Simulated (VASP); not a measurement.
A run of VASP 6.6.1 is set up as follows.

POSCAR

```
AgI
1.0
    0.0000000000      3.2365000000      3.2365000000
    3.2365000000      0.0000000000      3.2365000000
    3.2365000000      3.2365000000      0.0000000000
I Ag
1 1
Direct
    0.7500000000      0.7500000000      0.7500000000
    0.0000000000      0.0000000000      0.0000000000
```

The input INCAR.step1:

```
PREC = Accurate
ENCUT = 520
EDIFF = 1E-5
ISMEAR = -1
SIGMA = 0.05
LREAL = F
LASPH = T
NELM = 80
ALGO = Normal
ISIF = 2
LWAVE = T
LCHARG = F
GGA = PE
```

File INCAR.step2:

```
PREC = Accurate
ENCUT = 520
EDIFF = 1E-7
ISMEAR = -1
SIGMA = 0.05
LREAL = F
LASPH = T
NELM = 80
ALGO = Normal
ISIF = 2
LWAVE = F
LCHARG = F
GGA = PE
LHFCALC = T
HFSCREEN = 0.2
AEXX = 0.15
PRECFOCK = Fast
ISTART = 1
```

KPOINTS

```
regular mesh
0
Gamma
  4 4 4
```

Potentials or basis: VASP PAW PBE potentials, release 64 (I, Ag).

Command:

```console
$ cat potpaw_PBE.64/I/POTCAR potpaw_PBE.64/Ag/POTCAR > POTCAR
$ cp INCAR.step1 INCAR
$ mpirun -np 1 vasp_std > vasp.out
$ cp INCAR.step2 INCAR
$ mpirun -np 1 vasp_std > vasp.out
```

Question: What does it give for the pressure?

Answer: 2.2 GPa.

Question: Predict the band gap on the k mesh.

Answer: 2.02 eV, direct.

Caveat: the k mesh is coarse (spacing up to 0.42 Å⁻¹), so the values aren't converged, least of all with exact exchange; the PAW data sets were made with another functional, which shifts forces and pressure a little; spin-orbit coupling is left out, which moves the levels of the heavy elements.

Cost: the HSE(alpha single point behind this (2 atoms in its input) needed 3.6 min (wall time) on one MPI rank of Intel Xeon Platinum 8488C (Sapphire Rapids). The host was shared, so the time is rough.
